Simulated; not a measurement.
# BAs: one crystal by all-electron and frozen-core methods

Aim: solve BAs at one geometry with full-potential LAPW, frozen-core PAW and all-electron PAW on datasets made for the crystal, and see where they agree.

Method: DFT LDA, scalar-relativistic.

**Measured values to compare with.**

From “Basic Physical Properties of Cubic Boron Arsenide”, 2019, arxiv:1911.11281, for a bulk crystal of BAs at 300 K: band gap 1.82 eV (indirect).

The results are compared with them further down.

## 1. The starting structure

The structure is cubic, space group F-43m (No. 216). Conventional cell: a = 4.777 Å, b = 4.777 Å, c = 4.777 Å, α = 90.00°, β = 90.00°, γ = 90.00°. B (site symmetry -43m) has 4 As at 2.07 Å as nearest neighbours. Around As (site symmetry -43m) lie 4 B at 2.07 Å.

Structure file:

```cif
data_structure
_symmetry_space_group_name_H-M 'F-43m'
_symmetry_Int_Tables_number 216
_cell_length_a 4.7770
_cell_length_b 4.7770
_cell_length_c 4.7770
_cell_angle_alpha 90.000
_cell_angle_beta 90.000
_cell_angle_gamma 90.000
_cell_volume 109.01
loop_
_atom_site_label
_atom_site_type_symbol
_atom_site_symmetry_multiplicity
_atom_site_Wyckoff_symbol
_atom_site_fract_x
_atom_site_fract_y
_atom_site_fract_z
_atom_site_occupancy
B1 B 4 a 0.00000 0.00000 0.00000 1
As1 As 4 c 0.25000 0.25000 0.25000 1
```

The file gives the conventional cell by its symmetry; the runs use the cell typed in the input.

The structure is an experimental refinement, used without relaxation.

Atoms are numbered in the order of the input: B1, As2.

## 2. Full-potential LAPW

Contents of input.yaml:

```yaml
crystal:
  lattice:
    - [0.0, 2.3885, 2.3885]
    - [2.3885, 0.0, 2.3885]
    - [2.3885, 2.3885, 0.0]
  atoms:
    - { symbol: B, position: [0.0, 0.0, 0.0] }
    - { symbol: As, position: [0.75, 0.75, 0.75] }
kpoints:
  mp_grid: { grid: [15, 15, 15] }
  band_path:
    path:
      - [0.0, 0.0, 0.0]
      - [-0.5, -0.5, 0.0]
      - [-0.375, -0.375, 0.25]
      - [-0.375, 0.0, 0.375]
      - [0.0, 0.0, 0.0]
      - [0.0, 0.0, 0.5]
      - [-0.5, -0.25, 0.25]
      - [-0.5, -0.5, 0.0]
    npoints: 14
scf:
  occupations: { method: fermi_dirac, width: 0.03 }
hamiltonian:
  xc: lda
  pseudopotentials: { kind: all_electron, lapw: { basis_error: 0.00025 } }
output:
  forces: true
  stress: true
  eigenvalues: true
  populations: true
  dos: { projected: true, de: 0.2, e_range: [-14, 8] }
```

Launch:

```console
> dft run input.yaml --threads 1 --pin off --max-ram 3072MiB --backend cpu --events-out ev --progress --plain --runs-dir out
```

Log:

```text
B: projections on atomic orbitals take those of the free atom 1s2 2s2 2p1, of charge +0.00 (hamiltonian.pseudopotentials.projection_atoms)
As: projections on atomic orbitals take those of the free atom 1s2 2s2 2p6 3s2 3p6 3d10 4s2 4p3, of charge +0.00 (hamiltonian.pseudopotentials.projection_atoms)
LAPW: plane waves up to 9.926 Å⁻¹, error target 2.5e-4 eV per atom; small_component_spin mean_spin; B in spheres of 0.862 Å, 5 of its electrons in bands, Dirac shells []; As in spheres of 1.207 Å, 23 of its electrons in bands, Dirac shells []
Engine: dft
Pseudopotentials: kind: all_electron
Pseudopotential: B, LAPW, valence charge 5, Koelling and Harmon's equation, gaussian nucleus
Pseudopotential: As, LAPW, valence charge 23, Koelling and Harmon's equation, gaussian nucleus
Functional definition: SPW92
  exchange = slater_x
  correlation = pw_c
Crystal: 2 atoms, lattice volume = 27.252 Å³
Basis set: ecut = 375.3695665778011 eV, 459 PW (Γ), exchange–correlation at level 2
Bands: 18, of which v1, the nominal top of the filled ones, is band 14 counted from 1 (13 counted from 0)
Symmetry: 24 space group operations
Space group: F-43m (ITA 216), of the structure as read, at distance tolerance 3.0e-5 Å
k-points: 120 of 3375 (time reversal used)
Non-local potential: B, projectors of the file, none
Non-local potential: As, projectors of the file, none
Initial density: superposition of atomic densities (chi_scale 0.1, normalization cell, long waves kept (reshape's long-wave potential 0.00 eV rms))
Initial wavefunctions: plane waves of lowest kinetic energy (no species holds an atomic orbital)
Functional: x = slater, c = lda
iter 1 solved again at ethr=6.68e-3 eV; its pass at ethr=1.00e-1 eV (dr2=1.87e0 eV) is discarded
SCF iter   1: F=—  HF=-62112.437111 eV  |F-HF|=—  |Δ(HF+E_count)|=         —  Δρ=7.22e-2  dr2=1.87e0  ethr=6.68e-3  ⟨swp⟩=2.0  Hψ=14371  notcnv=0
preconditioner: auto → none  [insulator: Δε(μ)=1.780 eV  Ē_g=12.406 eV  σ=0.030 eV  W_gap=1.00  n_scr=14 (ndim 8)  ℏωp=20.1 eV  f_vac=0.000  D(μ)=0.00/eV (n_scr^D=0)  ε∞_Penn≈3.6]
iter 2 solved again at ethr=5.49e-4 eV; its pass at ethr=6.68e-3 eV (dr2=1.54e-1 eV) is discarded
SCF iter   2: F=—  HF=-62111.797043 eV  |F-HF|=—  |Δ(HF+E_count)|=   6.40e-1  Δρ=2.40e-2  dr2=1.54e-1  ethr=5.49e-4  ⟨swp⟩=2.0  Hψ=11387  notcnv=0
SCF iter   3: F=—  HF=-62111.744257 eV  |F-HF|=—  |Δ(HF+E_count)|=   5.28e-2  Δρ=9.80e-3  dr2=2.10e-2  ethr=5.49e-4  ⟨swp⟩=2.4  Hψ=6181  notcnv=0
SCF iter   4: F=—  HF=-62111.738361 eV  |F-HF|=—  |Δ(HF+E_count)|=         —  Δρ=2.53e-3  dr2=1.37e-3  ethr=7.51e-5  ⟨swp⟩=2.0  Hψ=6120  notcnv=0
the basis was enlarged: its passes take 132.8 KiB over the memory plan, 1 of 1 planned eigensolver slots
SCF iter   5: F=—  HF=-62111.737460 eV  |F-HF|=—  |Δ(HF+E_count)|=   9.02e-4  Δρ=5.01e-4  dr2=3.34e-5  ethr=4.91e-6  ⟨swp⟩=2.5  Hψ=5729  notcnv=0
SCF iter   6: F=—  HF=-62111.737459 eV  |F-HF|=—  |Δ(HF+E_count)|=   9.48e-7  Δρ=6.43e-5  dr2=7.22e-7  ethr=1.19e-7  ⟨swp⟩=2.0  Hψ=5640  notcnv=0
SCF iter   7: F=-62111.737459 eV  HF=-62111.737459 eV  |F-HF|=3.64e-10  |Δ(HF+E_count)|=   8.46e-8  Δρ=2.79e-6  dr2=1.12e-9  ethr=2.58e-9  ⟨swp⟩=2.0  Hψ=5640  notcnv=0
SCF 1 converged in 7 iterations: F = -62111.737459 eV  dr2 = 1.12e-9
NSCF: frozen V_eff on 99 k-points
SCF converged after 7 iterations
Free energy (F): -62111.737459 eV
Harris-Foulkes:  -62111.737459 eV  (|F-HF|=3.64e-10)
Internal energy: -62111.737459 eV  (E = F + TS)
E sigma→0 (E₀):  -62111.737459 eV
Fermi energy:    12.001584 eV
--- Per-component energies (eV) ---
  E_band       = -1572.498350
  E_kinetic    = 63452.547563
  E_xc         = -2303.095321
  E_electrostatic = -123261.189700  (all electrons and nuclei)
  E_smearing   = -0.000000  (= −TS)
  E_closure    = 0.000000  (closes the sum)
  E_atoms      = -62098.797274  (free atoms, spherical and without spin; not in F)
  Σ components = -62111.737459   (vs F -62111.737459, Δ=0.00e0)
  Basis errors (estimates in eV, not in F): energy 1.4e-4 per atom: plane waves 1.3e-4 (7.6e-5 summed), levels above the bands 1.0e-129, relativity 3.5e-9, radial functions 9.8e-6, core shells 1.3e-10; eigenvalues (radial functions only) 4.5e-7; not estimated: angular momenta, meshes, grids; target (lapw.basis_error) 2.5e-4; muffin-tin radii B 0.862 Å, As 1.207 Å
--- Forces (eV/Å), atoms counted from 1 ---
  atom   1  B     -0.00000000     0.00000000     0.00000000
  atom   2  As     0.00000000     0.00000000     0.00000000
  max |Σ_I F_I| component: 2.52e-17 eV/Å
--- Stress (GPa, compression-positive) ---
       -3.924078       0.000000      -0.000000
        0.000000      -3.924078       0.000000
       -0.000000       0.000000      -3.924078
  P = ⅓ Tr σ = -3.9241 GPa (-39.241 kbar)
--- Band table (eV; the first three rows and the last of 120) ---
  k-point 0: bands = ["-172.9355", "-160.1665", "-116.8533", "-116.8533", "-116.8533", "-24.4397", "-24.4397", "-24.4397", "-24.4162", "-24.4162", "-3.9425", "11.4458", "11.4458", "11.4458", "14.7008", "14.7008", "14.7008", "16.0954"]
  k-point 1: bands = ["-172.9355", "-160.1665", "-116.8533", "-116.8533", "-116.8533", "-24.4395", "-24.4393", "-24.4393", "-24.4162", "-24.4162", "-3.8698", "10.7383", "11.3009", "11.3009", "14.8212", "14.8910", "14.8910", "16.5094"]
  k-point 2: bands = ["-172.9355", "-160.1665", "-116.8533", "-116.8533", "-116.8533", "-24.4391", "-24.4384", "-24.4384", "-24.4161", "-24.4161", "-3.6529", "9.2946", "10.9615", "10.9615", "14.7864", "15.3373", "15.3373", "17.5032"]
  k-point 119: bands = ["-172.9355", "-160.1665", "-116.8533", "-116.8533", "-116.8533", "-24.4364", "-24.4323", "-24.4242", "-24.4189", "-24.4131", "0.2815", "3.5355", "5.7877", "6.5331", "16.2183", "17.3689", "18.2764", "18.8392"]
--- Löwdin populations: 2 sites ---
  site symbol       q [e]
     0      B      5.5769
     1     As     32.3860
  spilling = 0.000976 (of n_electrons = 38.000000)
```

It took 22 s on 1 thread of Intel Xeon 6975P-C (Granite Rapids), shared host; peak memory 0.44 GiB.

Read from it: pressure -3.92 GPa; gap 1.13 eV, indirect from Γ to Γ–X.

Levels at the path's labelled points, in eV from the valence-band top:

```csv
point,band 11,band 12,band 13,band 14,band 15,band 16,band 17
Γ,-15.39,0.00,0.00,0.00,3.25,3.25,3.25
X,-11.28,-8.41,-4.07,-4.07,1.34,1.43,11.25
U,-11.31,-8.03,-5.96,-3.47,2.00,5.48,9.15
K,-11.31,-8.03,-5.96,-3.47,2.00,5.48,9.15
Γ,-15.39,0.00,0.00,0.00,3.25,3.25,3.25
L,-12.54,-8.74,-1.81,-1.81,2.68,4.77,4.77
W,-11.12,-7.92,-5.49,-5.20,5.20,5.86,6.71
X,-11.28,-8.41,-4.07,-4.07,1.34,1.43,11.25
```

States per cell in windows of 1 eV (zero at the valence-band top; grid of 0.20 eV, so sharp peaks spill over the borders):

```
from  to  total  As 4p  B 2p  B 2s  As 4s
 -10  -9   0.00   0.00  0.00  0.00   0.00
  -9  -8   0.42   0.22  0.06  0.12   0.01
  -8  -7   0.82   0.40  0.11  0.24   0.05
  -7  -6   0.31   0.15  0.07  0.06   0.04
  -6  -5   0.77   0.39  0.28  0.06   0.03
  -5  -4   0.94   0.47  0.39  0.06   0.03
  -4  -3   1.10   0.55  0.49  0.04   0.02
  -3  -2   0.97   0.47  0.46  0.02   0.01
  -2  -1   0.52   0.25  0.25  0.01   0.01
  -1   0   0.14   0.06  0.07  0.00   0.00
   0   1   0.00   0.00  0.00  0.00   0.00
   1   2   0.22   0.05  0.08  0.04   0.03
   2   3   0.68   0.15  0.25  0.11   0.08
   3   4   1.31   0.26  0.52  0.18   0.18
   4   5   1.09   0.37  0.35  0.12   0.07
   5   6   1.16   0.37  0.39  0.11   0.09
```

(Part 1 of 2 ends here.)
